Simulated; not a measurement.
A field-response calculation (clamped ions) of an 8-atom cell of ZrS3 (P2_1/m) from a materials database with a plane-wave code, at the level r2SCAN. Cell and atoms come from a relaxation with r2SCAN+rVV10.

Input file:
```yaml
crystal:
  lattice:
    - [5.151866962, 0.0, 0.0059364137]
    - [0.0, 3.6378872123, 0.0]
    - [-1.1712166314, 0.0, 8.9329232665]
  atoms:
    - { symbol: Zr, position: [0.2847266681, 0.75, 0.6545999586] }
    - { symbol: Zr, position: [0.7152733319, 0.25, 0.3454000414] }
    - { symbol: S, position: [0.8736667787, 0.75, 0.1683995212] }
    - { symbol: S, position: [0.1263332213, 0.25, 0.8316004788] }
    - { symbol: S, position: [0.2374318251, 0.25, 0.4455089382] }
    - { symbol: S, position: [0.7625681749, 0.75, 0.5544910618] }
    - { symbol: S, position: [0.5271957257, 0.25, 0.8283992555] }
    - { symbol: S, position: [0.4728042743, 0.75, 0.1716007445] }
kpoints:
  mp_grid: { grid: [4, 6, 2] }
hamiltonian:
  xc: r2scan
scf:
  occupations: { method: fixed }
dielectric: {}
```

Run as `dft run input.yaml --threads 2 --pin off --max-ram 29491MiB --backend cpu --events-out ev --progress --plain --runs-dir out`. Wall time 4.8 min on 2 threads of AMD EPYC 7R13 Processor (Zen 3) (shared host); peak host memory 2.5 GiB.

The output, standing remarks left out:
```
Pseudopotential: Zr, paw, valence charge 12, recommended cutoff 500 eV (meta_gga)
Pseudopotential: S, paw, valence charge 6, recommended cutoff 500 eV (meta_gga)
Functional definition: r2SCAN
Crystal: 8 atoms, lattice volume = 167.445 Å³
Basis set: ecut = 500 eV, 4257 PW (Γ)
Bands: 38, of which v1, the nominal top of the filled ones, is band 30 counted from 1 (29 counted from 0)
Symmetry: 4 space group operations
k-points: 28 of 48 (irreducible under 1 space group operation, time reversal used)
Free energy (F): -13836.289725 eV
Fermi energy:    7.152755 eV
--- Per-component energies (eV) ---
  E_band       = -341.079045
  E_kinetic    = 1306.973857
  E_local      = -2960.668507
  E_nonlocal   = 325.422873
  E_hartree    = 1059.271225
  E_xc         = -864.776512
  E_vxc        = -992.556628
  E_paw        = -9597.166127
  E_vpaw       = -190.017480
  E_vtau       = 51.224325
  E_ewald      = -3104.358474
  E_core_change = -0.988084
--- Dielectric response (ions clamped): 3 representative field directions + reference, inside a basis on a mesh of 320 k-points ---
  ε∞ (high-frequency dielectric tensor):
        7.203012     0.000000     0.011171
        0.000000     8.307316     0.000000
        0.011171     0.000000     5.375504
  Born effective charges Z* (e; rows j = field, columns β = displacement):
    site 0:
         2.83004    0.00000    0.02498
         0.00000    5.67909    0.00000
         0.03240    0.00000    2.13949
    site 1:
         2.83004    0.00000    0.02498
         0.00000    5.67909    0.00000
         0.03240    0.00000    2.13949
    site 2:
        -0.21403    0.00000    0.07370
         0.00000   -1.65061    0.00000
         0.58171    0.00000   -0.51045
    site 3:
        -0.21403    0.00000    0.07370
         0.00000   -1.65061    0.00000
         0.58171    0.00000   -0.51045
    site 4:
        -2.22955    0.00000   -0.01627
         0.00000   -2.39992    0.00000
        -0.01190    0.00000   -1.11515
    site 5:
        -2.22955    0.00000   -0.01627
         0.00000   -2.39992    0.00000
        -0.01190    0.00000   -1.11515
    site 6:
        -0.38645    0.00000   -0.08242
         0.00000   -1.62856    0.00000
        -0.60221    0.00000   -0.51390
    site 7:
        -0.38645    0.00000   -0.08242
         0.00000   -1.62856    0.00000
        -0.60221    0.00000   -0.51390
  ε∞ is read to err by 4.2e-2, Z* by 4.7e-2 e
```

ε∞: a tensor with principal values 5.38, 7.20, 8.31. Born charges, averaged over directions: Zr +3.55, S -1.91 to -0.79 e.

Calculated for a static, non-magnetic cell.
